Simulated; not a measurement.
# SnS: energy and pressure over a range of volumes

The task here is to estimate one member of a computed series from the others.

Program: an electronic-structure code. Level of theory: DFT PBE, scalar-relativistic. These are calculated values, not measurements.

**The structure to begin with**

The structure is cubic, space group Fm-3m (No. 225). The conventional cell has a = 5.800 Å, b = 5.800 Å, c = 5.800 Å, α = 90.00°, β = 90.00°, γ = 90.00°. Sn (site symmetry m-3m) has 6 S at 2.90 Å as nearest neighbours. Around S (site symmetry m-3m) lie 6 Sn at 2.90 Å.

Coordinates:

```
Sn S
1.0
     0.00000    2.90000    2.90000
     2.90000    0.00000    2.90000
     2.90000    2.90000    0.00000
Sn S
1 1
Cartesian
  2.9000 2.9000 2.9000
  0.0000 0.0000 0.0000
```

The structure is an experimental refinement, used without relaxation.

Atoms are numbered in the order of the input: Sn1, S2.

Set-up of the first run:

Contents of input.yaml:

```yaml
crystal:
  lattice:
    - [0.0, 2.8608060062, 2.8608060062]
    - [2.8608060062, 0.0, 2.8608060062]
    - [2.8608060062, 2.8608060062, 0.0]
  atoms:
    - { symbol: Sn, position: [0.5, 0.5, 0.5] }
    - { symbol: S, position: [0.0, 0.0, 0.0] }
kpoints:
  mp_grid: { grid: [9, 9, 9] }
scf:
  occupations: { method: fermi_dirac, width: 0.03 }
hamiltonian:
  xc: pbe
  pseudopotentials: { kind: all_electron, lapw: { basis_error: 0.0005 } }
output:
  forces: true
  stress: true
  eigenvalues: true
```

Steps of the session up to this table: Volume × 0.96, LAPW; Volume × 0.96, PAW; Volume × 0.96, crystal datasets; Volume × 0.98, LAPW; Volume × 0.98, PAW; Volume × 1.02, LAPW; Volume × 1.02, PAW; Volume × 1.04, LAPW; Volume × 1.04, PAW; Volume × 1.04, crystal datasets.

One of the session's tables, all rows but one given; the rest of the session is left out.

```
          method  volume (Å³/atom)  pressure (GPa)
            LAPW            23.413            4.07
            LAPW            23.901            2.68
            LAPW            24.389            1.42
            LAPW            24.877               ?
            LAPW            25.365           -0.74
             PAW            23.413            4.07
             PAW            23.901            2.68
             PAW            24.389            1.42
             PAW            24.877            0.28
             PAW            25.365           -0.74
crystal datasets            23.413            4.07
crystal datasets            24.389            1.42
crystal datasets            25.365           -0.74
```

**Question.** Estimate the row for LAPW, 24.877.

As computed: pressure (GPa): 0.29. In the column «pressure (GPa)» it lies between PAW, 24.877 (0.28) and LAPW, 24.389 (1.42).

To keep in mind: Warnings in the runs' records: gradients without spin orbit, crystal datasets made.

Time and hardware: 13 timed runs behind this (inputs of 2 atoms) needed 2.2 to 10 s of wall time each (median 4.6 s), on one thread of Intel Xeon Platinum 8488C (Sapphire Rapids), where recorded. Some hosts were shared, and the program was a development build.
